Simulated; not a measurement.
# CeSi2Rh2: single point with PBEsol

Crystal: CeSi2Rh2.

```
CELL_PARAMETERS angstrom
-2.04909 2.04909 5.04135
2.04909 -2.04909 5.04135
2.04909 2.04909 -5.04135
ATOMIC_POSITIONS crystal
Ce 0.00000 0.00000 0.00000
Rh 0.25000 0.75000 0.50000
Rh 0.75000 0.25000 0.50000
Si 0.37562 0.37562 0.00000
Si 0.62438 0.62438 0.00000
```

The cell is a database's computed one.

- Program: an electronic-structure code
- Task: single point
- Functional: PBEsol
- Potentials or basis: built-in PAW
- Cutoff: 420 eV (not typed: the program's choice for these potentials)
- k mesh: 9 × 9 × 9
- Occupations: fermi-dirac, width 0.05 eV
- Spin: collinear spin, ferrimagnetic start
- Starting moments: [1.0, -0.3, 0.6, 0.0, 0.0] μB

```
Pressure               : -4.8 GPa
Band gap on the k mesh : none (metal or under the smearing width)
Net moment             : 0.54 μB per cell
Absolute moment        : 0.56 μB per cell
Site moments           : Ce +0.47; Rh +0.00; Si +0.00 μB
```

Stress tensor (GPa, compression positive):
```
-5.28  0.00  0.00
 0.00 -5.28  0.00
 0.00  0.00 -3.72
```

Levels at points of the mesh, in eV from the Fermi level:
Spin up:
```tsv
k point	band 24	band 25	band 26	band 27	band 28	band 29	band 30	band 31
(0.00, 0.00, 0.00)	-1.35	-1.07	-1.07	-0.75	-0.14	-0.08	-0.08	0.34
```
Spin down:
```tsv
k point	band 23	band 24	band 25	band 26	band 27	band 28	band 29	band 30	band 31	band 32
(0.00, 0.00, 0.00)	-1.76	-1.35	-1.03	-1.03	-0.67	-0.13	0.24	0.24	0.52	0.61
```

Run time: 34 s on 2 threads of AMD EPYC 7R43 64-Core Processor (Zen 3), with other jobs on the host, peak memory 0.68 GiB.

Caveat: the magnetic or orbital state may not be the lowest; spin-orbit coupling is left out, which moves the levels of the heavy elements; without U or exact exchange the f levels are misplaced, which can close gaps and shift moments and volumes; the PAW data sets come from PBE, with cores solved anew for the run's functional, which leaves a small shift of forces and pressure. The state reached can hang on the start; a lower one may exist.
